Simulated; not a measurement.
## Mg2Ge: equation of state with PBEsol

The system is Mg2Ge.

```
Ge Mg
1.0
     0.00000    3.18900    3.18900
     3.18900    0.00000    3.18900
     3.18900    3.18900    0.00000
Ge Mg
1 2
Direct
  0.00000 0.00000 0.00000
  0.75000 0.75000 0.75000
  0.25000 0.25000 0.25000
```

```json
{"Program": "unnamed code", "Task": "equation of state", "Functional": "PBEsol", "Potentials or basis": "built-in PAW", "Cutoff": "420 eV", "Density cutoff": "1680 eV", "k mesh": "7 × 7 × 7", "Occupations": "fermi-dirac, width 0.05 eV", "Spin": "no spin polarisation"}
```

```yaml
Equilibrium_volume: 21.47 Å³/atom
Bulk_modulus: 53 GPa
Pressure_derivative_of_the_bulk_modulus: 4.1
```

Energy against volume, from the lowest point:
```csv
volume (Å³/atom),energy (meV/atom)
20.324,10.82
20.756,3.92
21.188,0.42
21.621,0.00
22.053,2.35
22.486,7.19
22.918,14.29
```

All runs of the series together: 11 s on 2 threads of Arm Neoverse N1 (shared host).
